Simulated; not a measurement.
**What DFT gives for Na2MgC2O6**

```
Na Mg C O
1.0
     4.98130    0.00000    0.00000
    -2.49065    4.31393    0.00000
    -2.49065    1.43798    5.51215
Na Mg C O
2 1 2 6
Direct
  0.19600 0.80400 0.58800
  0.80400 0.19600 0.41200
  0.00000 0.00000 0.00000
  0.41000 0.59000 0.23000
  0.59000 0.41000 0.77000
  0.70300 0.68200 0.23000
  0.31800 0.79100 0.23000
  0.20900 0.29700 0.23000
  0.29700 0.31800 0.77000
  0.68200 0.20900 0.77000
  0.79100 0.70300 0.77000
```

Level: PBE, no spin polarisation; 420 eV; 6×6×6 Γ-centred mesh; cold occupations (width 0.0333 eV); the program, fixed geometry.

Problem. What is the formation energy?

Solution. -1.87 eV an atom against the elements' usual phases (free molecules for gases, crystals otherwise, with no correction for O₂ or N₂), so it is bound against them; other compounds may still compete. Relaxing would lower it.

Problem. Which orbitals make up the band edges?

Solution. Within 0.7 eV of the edges, the states project mainly on O p (98 %) below the gap and on C p (47 %) and O p (31 %) above it.

Problem. Give the Bader charges.

Solution. Bader charges in e: Na +0.88, Mg +1.77, C +2.21, O -1.33. In the mean C gives up most and O takes most.

Problem. Metal or insulator? Give the gap.

Solution. The gap is 4.24 eV, direct at the points sampled.

Problem. Where is the largest force?

Solution. The largest is on C4 (and as large on other atoms): 0.58 eV/Å, components (0.00, 0.00, -0.58). It makes 90° with the line to a nearest neighbour, O6 at 1.29 Å.

Problem. What does the stress say?

Solution. The pressure is 1.5 GPa (compression positive), so with the atoms held at these fractions the cell would first expand.

Origin: a database entry at a rescaled volume.

Timing: the run behind this (11 atoms in its input) took 2.2 min (wall time) on one thread (processor not recorded). The program was a development build.
